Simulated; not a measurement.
# NiBr2: the cost of one run

Method: DFT PBE+U (U_eff = 3 eV on Ni d), plane waves, PAW.

## 1. The system as given

Symmetry: R-3m, No. 166, trigonal system. Conventional cell: a = 3.715 Å, b = 3.715 Å, c = 18.300 Å, α = 90.00°, β = 90.00°, γ = 120.00°. Around Ni (site symmetry -3m) lie 6 Br at 2.58 Å. Br (site symmetry 3m) has 3 Ni at 2.58 Å as nearest neighbours.

Structure file:

```cif
data_structure
_symmetry_space_group_name_H-M 'R-3m:H'
_symmetry_Int_Tables_number 166
_cell_length_a 3.7150
_cell_length_b 3.7150
_cell_length_c 18.3000
_cell_angle_alpha 90.000
_cell_angle_beta 90.000
_cell_angle_gamma 120.000
_cell_volume 218.73
loop_
_atom_site_label
_atom_site_type_symbol
_atom_site_symmetry_multiplicity
_atom_site_Wyckoff_symbol
_atom_site_fract_x
_atom_site_fract_y
_atom_site_fract_z
_atom_site_occupancy
Ni1 Ni 3 a 0.00000 0.00000 0.00000 1
Br1 Br 6 c 0.33333 0.66667 0.92167 1
```

An earlier series on this cell reached its lowest free state from «ferromagnetic start, free, default search», perhaps among other starts.

## 2. Total moment locked at zero, no site moments, 0.00 μB per cell

input.yaml

```yaml
crystal:
  lattice:
    - [1.85750134, 1.0724289, 6.10000041]
    - [-1.85750134, 1.0724289, 6.10000041]
    - [0.0, -2.1448578, 6.10000041]
  atoms:
    - { symbol: Ni, position: [0.0, 0.0, 0.0] }
    - { symbol: Br, position: [0.255, 0.255, 0.255] }
    - { symbol: Br, position: [0.745, 0.745, 0.745] }
basis:
  ecutwfc: 420
  ecutrho_ratio: 4
kpoints:
  mp_grid: { grid: [6, 6, 6] }
hamiltonian:
  xc: pbe
  hubbard: { sites: [{ site: 0, l: d, u_eff: 3.0 }] }
scf:
  occupations: { method: gaussian, width: 0.05 }
  lower_state_search: "off"
  max_iter: 150
output:
  forces: true
  stress: true
  eigenvalues: true
  populations: true
  hubbard: { sites: [{ site: 0, l: d }] }
magnetization:
  spin_polarized: true
  initial_magnetization: 0.0
  spin_locking: { lock_magnetization: hard }
```

The lock stays on to the end, so the result is a constrained state.

The run is started by

```console
dft run input.yaml --threads 2 --pin off --max-ram 3072MiB --backend cpu --events-out ev --progress --plain --runs-dir out
```

What time and memory should one allow on 2 threads of Arm Neoverse V1, shared host?

About 3.4 s, with a peak of 0.41 GiB.
